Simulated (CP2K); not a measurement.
An input for CP2K 2026.2 (As2Se3):

The input as2se3_scf.inp:

```
&GLOBAL
  PROJECT as2se3_scf
  RUN_TYPE ENERGY_FORCE
  PRINT_LEVEL LOW
&END GLOBAL
&FORCE_EVAL
  METHOD QS
  STRESS_TENSOR ANALYTICAL
  &DFT
    BASIS_SET_FILE_NAME BASIS_MOLOPT
    POTENTIAL_FILE_NAME GTH_POTENTIALS
    &MGRID
      CUTOFF 450
      REL_CUTOFF 60
      NGRIDS 5
    &END MGRID
    &QS
      METHOD GPW
      EPS_DEFAULT 1.0E-9
    
    &KPOINTS
      SCHEME MONKHORST-PACK 6 6 2
      GAMMA_CENTERED T
      SYMMETRY T
      SYMMETRY_BACKEND SPGLIB
    &END KPOINTS
    &SCF
      SCF_GUESS ATOMIC
      EPS_SCF 1.0E-6
      MAX_SCF 60
      ADDED_MOS 12
      CHOLESKY OFF
      EPS_EIGVAL 1.0E-7
      &DIAGONALIZATION ON
        ALGORITHM STANDARD
      &END DIAGONALIZATION
      &MIXING ON
        METHOD BROYDEN_MIXING
        ALPHA 0.4
        BETA 1.5
        NBUFFER 8
      &END MIXING
      &SMEAR ON
        METHOD FERMI_DIRAC
        ELECTRONIC_TEMPERATURE [K] 1160.452
      &END SMEAR
    &END SCF
    &XC
      &XC_FUNCTIONAL
        &GGA_X_PBE
        &END GGA_X_PBE
        &GGA_C_PBE
        &END GGA_C_PBE
      &END XC_FUNCTIONAL
    &END XC
    &PRINT
      &KPOINTS ON
      &END KPOINTS
      &MULLIKEN ON
      &END MULLIKEN
      &MO ON
        ENERGIES T
        OCCUPATION_NUMBERS T
        &EACH
          QS_SCF 0
        &END EACH
        ADD_LAST NUMERIC
      &END MO
    &END PRINT
  &END DFT
  &SUBSYS
    &CELL
      ABC 7.3004258066 7.3004258066 9.6826000833
      ALPHA_BETA_GAMMA 93.4354927729 93.4354927730 29.6604670829
      PERIODIC XYZ
    &END CELL
    &COORD
      SCALED
      Se  0.3646859800 0.3646859800 0.0301955300
      Se  0.6353140200 0.6353140200 0.9698044700
      Se  0.7708478200 0.7708478200 0.3301369500
      Se  0.2291521800 0.2291521800 0.6698630500
      Se  0.0387712200 0.0387712200 0.2931058500
      Se  0.9612287800 0.9612287800 0.7068941500
      As  0.2067324700 0.2067324700 0.1373784000
      As  0.7932675300 0.7932675300 0.8626216000
      As  0.6187843500 0.6187843500 0.4298956300
      As  0.3812156500 0.3812156500 0.5701043700
    &END COORD
    &KIND Se
      BASIS_SET SZV-MOLOPT-SR-GTH-q6
      POTENTIAL GTH-PBE-q6
    &END KIND
    &KIND As
      BASIS_SET SZV-MOLOPT-SR-GTH-q5
      POTENTIAL GTH-PBE-q5
    &END KIND
    &PRINT
      &ATOMIC_COORDINATES ON
      &END ATOMIC_COORDINATES
      &CELL ON
      &END CELL
    &END PRINT
  &END SUBSYS
  &PRINT
    &FORCES ON
    &END FORCES
    &STRESS_TENSOR ON
    &END STRESS_TENSOR
  &END PRINT
&END FORCE_EVAL
```

Potentials or basis: GTH_POTENTIALS Se GTH-PBE-q6, As GTH-PBE-q5; SZV-MOLOPT-SR-GTH basis.

Launch:

```sh
$ OMP_NUM_THREADS=1 mpirun -n 2 cp2k.psmp -i as2se3_scf.inp -o as2se3_scf.out
```

Question: What does the program do with it?

Answer: The run stopped without a result. It printed:

as2se3_scf.out:

```text
Possible matches for unknown subsection

 KPOINTS

   keyword EPSFIT in section %__ROOT__%FORCE_EVAL%DFT%QS score:  105
   keyword EPSISO in section %__ROOT__%FORCE_EVAL%DFT%QS score:  105
   keyword STO_NG in section %__ROOT__%FORCE_EVAL%DFT%QS score:  105
   enum PS in section %__ROOT__%FORCE_EVAL%DFT%QS for keyword EXTRAPOLATION score:  105
   enum PS in section %__ROOT__%FORCE_EVAL%DFT%QS for keyword INTERPOLATION score:  105

 *******************************************************************************
 *   ___                                                                       *
 *  /   \                                                                      *
 * [ABORT]                                                                     *
 *  \___/                unknown subsection KPOINTS of section QS              *
 *    |                                                                        *
 *  O/|                                                                        *
 * /| |                                                                        *
 * / \                                               input/input_parsing.F:192 *
 *******************************************************************************
```

Time and hardware: the PBE single point behind this (10 atoms in its input) lasted 0.77 s of wall time on 2 MPI ranks of Arm Neoverse V2. The host was shared, so the time is rough.
